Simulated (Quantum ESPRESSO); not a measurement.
**MnSe under changes of volume**

One of the cells (20.443 Å³/atom); the others are scaled copies at fixed shape and fractional positions:

```
CELL_PARAMETERS angstrom
0.00000 2.73429 2.73429
2.73429 0.00000 2.73429
2.73429 2.73429 0.00000
ATOMIC_POSITIONS crystal
Se 0.50000 0.50000 0.50000
Mn 0.00000 0.00000 0.00000
```

The cell is a database's computed one.

| Quantity | Value |
| --- | --- |
| Program | Quantum ESPRESSO 7.5 |
| Functional | rev-vdW-DF2 |
| Potentials or basis | PseudoDojo 0.4.1 SR PBE standard |
| Cutoff | 1306 eV |
| Density cutoff | 5225 eV |
| k mesh | 4 × 4 × 4 |
| Occupations | fermi-dirac, width 0.05 eV |
| Spin | collinear spin, ferromagnetic start |
| Starting moments | [0.0, 4.0] μB |

```tsv
volume (Å³/atom)	energy over the lowest point (meV/atom)	pressure (GPa)	moment (μB per cell)
19.216	0.00	-2.8	4.38
19.625	?	?	?
20.034	19.82	-4.1	4.54
20.443	29.40	-4.4	4.65
20.851	40.69	-5.2	4.70
21.260	54.71	-6.1	4.72
21.669	71.32	-6.9	4.73
```

Problem. What does the run at 19.625 Å³/atom give?

Solution. Energy over the lowest point 9.30 meV/atom; pressure -3.9 GPa; moment 4.42 μB per cell.

Worked out: A Birch-Murnaghan fit of order 3 (a polynomial in V^(-2/3)) to the other rows has no minimum within the range. It gives 10.34 meV/atom at 19.625 Å³/atom, against the run's 9.30, and -dE/dV = -3.8 GPa, against -3.9. A parabola through the other rows of the moment, of slope 0.237 μB per Å³/atom there, gives 4.48 μB, against the run's 4.42.

Energies are extrapolated to zero smearing.

Caveats: all runs use coarse meshes; the potentials were made for another functional, which shifts forces and pressure; a cell with one magnetic atom can't hold antiferromagnetic order, which such compounds often take.

Timing: 7 timed runs behind this (rev-vdW-DF2 single point; inputs of 2 atoms) took 97 s to 1.7 min of wall time each (median 1.7 min), on one thread of Intel Xeon Platinum 8488C (Sapphire Rapids). Launch command: `OMP_NUM_THREADS=1 pw.x -in pw.in > pw.out`. The hosts were shared with other jobs, which can slow a run.
